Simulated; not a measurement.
# All-electron card of Ga2Pt

```
CELL_PARAMETERS angstrom
0.00000 2.95550 2.95550
2.95550 0.00000 2.95550
2.95550 2.95550 0.00000
ATOMIC_POSITIONS crystal
Ga 0.25000 0.25000 0.25000
Ga 0.75000 0.75000 0.75000
Pt 0.00000 0.00000 0.00000
```

Atoms are numbered in the order listed.

The cell is COD entry 9009033, as deposited and not checked against the literature; nothing was relaxed.

Spin–orbit coupling is left out, though it moves levels of the heavy atoms by tenths of an eV or more.

All numbers are computed: DFT, PBEsol, all-electron LAPW, scalar-relativistic; DFT, PBEsol, PAW with the program's default frozen-core files, scalar-relativistic.

For LAPW: a Γ-centred 12×12×12 k mesh, Fermi–Dirac smearing of 0.05 eV, basis error target 1 meV/atom, no spin polarisation. PAW takes a cutoff of 420 eV at this cell (files made with PBE, cores remade for this functional). The runs share mesh, smearing and spin set-up. Values come from LAPW unless marked.

* Löwdin charges (with 0.11 e of the cell spilling out of the atomic basis, so their sizes and signs hang on that basis): Ga1 -0.14, Pt3 0.39 e
* Band gap: none: bands cross the Fermi level, a metal
* Bader charges (from the PAW run): Ga1 +0.66, Pt3 -1.32 e
* Volume per atom: 17.21 Å³

Q: Pressure at this cell: what does the calculation give?

A: 0.63 GPa.

Q: Predict this quantity. Density of states at the Fermi level (0.2 eV bin).

A: 1.15 states/eV per cell.

Time and hardware: of two timed runs behind this (inputs of 3 atoms), the shorter took 36 s of wall time and the longer 2.4 min, on one thread of Arm Neoverse V1. Launch command: `dft run input.yaml --threads 1 --pin off --max-ram 4096MiB --backend cpu --events-out ev --progress --plain --runs-dir out`. The hosts were shared, so the times are rough. The program was a development build.
